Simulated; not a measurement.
# Energy ranking of ReP₃ structures

All numbers below come from an electronic-structure code, DFT PBE, scalar-relativistic, plane waves, PAW. Settings: cutoff 420 eV, Γ-centred meshes spaced at most about 0.3 Å⁻¹, and about 0.25 Å⁻¹ or finer for metals (2π included), Gaussian smearing. Spin is collinear in cells that carry moments; the others ran without spin or lost their moments.

Energies over the elements count from the elements' standard structures at the same level, with no fitted energy shifts. The references include black phosphorus.

All energies are static (0 K, no zero-point motion). Larger cells and other orderings weren't all tried, so the list isn't exhaustive. Weakly bound directions are ill-defined at this level, which has no dispersion term (P6_3/mcm), and this can change margins and order among such cells. Spin–orbit coupling, which can matter for Re, is left out. Kohn–Sham gaps at this level usually fall short of measured ones. The reference form of P is held partly by dispersion forces, which this level lacks. The magnetic state reached may not be the lowest.

Invented guesses and database cells were relaxed alike, and ends that match in structure, energy and magnetic state were merged. ΔE counts from the first row. Coordination counts P atoms around Re (those within 1.25 times the shortest such distance or 1.15 times the sum of covalent radii; a plus sign parts nearer from farther groups; the shortest distance is added where it is long for a bond; a slash parts the counts of unlike sites). The ends were matched against large subsets of the Crystallography Open Database and the Materials Project, so a missing match doesn't prove that a structure is unreported.

```
 #               reached from            type and space group  atoms  Å³/atom        coordination  ΔE (meV/atom)  gap on mesh (eV)           moments       in databases
 1   a Materials Project cell                   Pnma (No. 62)     16     15.7                Re 6              0              0.14              none  Materials Project
 2          Ce3Y type (P-6m2)                 P-6m2 (No. 187)      4     13.9                Re 6            399              0.00              none           no match
 3         GaAg3 type (P-6m2)                 P-6m2 (No. 187)      4     14.4                Re 6            493              0.00              none           no match
 4      Na3As type (P6_3/mmc)  anti-Na3As, P6_3/mmc (No. 194)      8     14.8               Re 11            573              0.00              none           no match
 5                random cell                 Im-3m (No. 229)      4     14.8                Re 6            673              0.00              none           no match
 6      RuBr3 type (P6_3/mcm)              P6_3/mcm (No. 193)      8     16.7                Re 6            758              0.00              none           no match
 7                random cell    BiF3 (D0_3), Fm-3m (No. 225)      4     13.5              Re 8+6            795              0.00              none           no match
 8                random cell                P6/mmm (No. 191)      4     14.5                Re 6            838              0.00              none           no match
 9          ReO3 type (Pm-3m)           ReO3, Pm-3m (No. 221)      4     25.1                Re 6           1062              0.00              none           no match
10  Cu3Au (L1_2) type (Pm-3m)   Cu3Au (L1_2), Pm-3m (No. 221)      4     14.0               Re 12           1198              0.00              none           no match
11                random cell                P6/mmm (No. 191)      8     27.4  Re 6/12 from 3.5 Å           1660              0.00  parallel, 1.9 μB           no match
```

The lowest: Space group Pnma (No. 62), orthorhombic, a = 15.452 Å, b = 3.147 Å, c = 5.163 Å. Re has 6 P at 2.37–2.47 Å; P on its first site has 3 P at 2.22 Å and 1 Re at 2.37 Å; P on its second site has 2 P at 2.22–2.24 Å and 2 Re at 2.37 Å; P on its third site has 1 P at 2.24 Å and 3 Re at 2.37–2.47 Å. Its energy over the elements is −0.360 eV/atom. A negative formation energy is needed for stability but isn't enough: competing phases decide. Materials Project cells can be hypothetical, and an observed structure of this formula, if there is one, may be missing.

```
Re P
1.0
    15.45206    0.00000    0.00000
     0.00000    3.14725    0.00000
     0.00000    0.00000    5.16322
Re P
4 12
Direct
  0.65033 0.25000 0.35010
  0.15033 0.25000 0.14990
  0.34967 0.75000 0.64990
  0.84967 0.75000 0.85010
  0.51307 0.25000 0.14680
  0.01307 0.25000 0.35320
  0.48693 0.75000 0.85320
  0.98693 0.75000 0.64680
  0.88179 0.25000 0.17874
  0.38179 0.25000 0.32126
  0.11821 0.75000 0.82126
  0.61821 0.75000 0.67874
  0.79280 0.25000 0.52233
  0.29280 0.25000 0.97767
  0.20720 0.75000 0.47767
  0.70720 0.75000 0.02233
```

The second: Space group P-6m2 (No. 187), hexagonal, a = 3.101 Å, c = 6.689 Å. Re is surrounded by 6 P at 2.46 Å; P on a site of symmetry -6m2 is surrounded by 6 P at 2.44 Å; around P on a site of symmetry 3m lie 3 P at 2.44 Å and 3 Re at 2.46 Å. Counting P atoms around Re, the first and the second both have Re 6. The first holds P–P chains (shortest 2.22 Å); the second holds P–P nets (shortest 2.44 Å). Cells relaxed within their symmetry can be saddle points.

```yaml
crystal:
  lattice:
    - [3.10138, 0.00000, 0.00000]
    - [-1.55069, 2.68587, 0.00000]
    - [0.00000, 0.00000, 6.68888]
  atoms:
    - { symbol: Re, position: [0.66667, 0.33333, 0.50000] }
    - { symbol: P, position: [0.33333, 0.66667, 0.00000] }
    - { symbol: P, position: [0.00000, 0.00000, 0.75229] }
    - { symbol: P, position: [0.00000, 0.00000, 0.24771] }
```

Some candidate types were left out of the draw beforehand, so a known form may be missing.
